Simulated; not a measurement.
Take a crystal in which In has been replaced by B on all its sites, with the cell rescaled by a rough guess (in some cases also distorted within its space group) and nothing relaxed:

```cif
data_structure
_symmetry_space_group_name_H-M 'P 1'
_symmetry_Int_Tables_number 1
_cell_length_a 3.7350
_cell_length_b 3.7350
_cell_length_c 6.1292
_cell_angle_alpha 90.000
_cell_angle_beta 90.000
_cell_angle_gamma 120.000
_cell_volume 74.05
loop_
_atom_site_label
_atom_site_type_symbol
_atom_site_fract_x
_atom_site_fract_y
_atom_site_fract_z
_atom_site_occupancy
B1 B 0.66667 0.33333 0.50020 1
B2 B 0.33333 0.66667 0.00020 1
P1 P 0.66667 0.33333 0.87480 1
P2 P 0.33333 0.66667 0.37480 1
```

Theory: DFT PBEsol, scalar-relativistic, plane waves, PAW.

Settings: cutoff 420 eV, Γ-centred mesh 9×9×6 on the computed 4-atom cell, Gaussian smearing of 0.02 eV; no spin polarisation.

(1) What pressure does the cell carry?

(2) Is it a metal on this mesh?

(3) What is its energy against the elements in their standard states?

An odd mesh misses points on the zone edge, so a gap read on it can be too wide.

## Answers

(1) The pressure is -30.9 GPa (positive in compression), so the cell would contract.

(2) No: the gap is 1.04 eV, the least direct gap 1.04 eV.

(3) +0.576 eV/atom at this unrelaxed geometry, with the elements in the same functional.

This wurtzite form isn't the usual stable structure of the compound.

Time and hardware: 3 timed runs behind this (inputs of 4 to 12 atoms) took 0.59 to 8.8 s of wall time each, on 1 to 8 threads (processor not recorded). Of these: PBEsol single point, 8.8 s on one thread. Launch command of the longest: `dft run input.yaml --threads 1 --pin off --max-ram 1331MiB --backend cpu --events-out ev --progress --plain --runs-dir out`. The program was a development build.
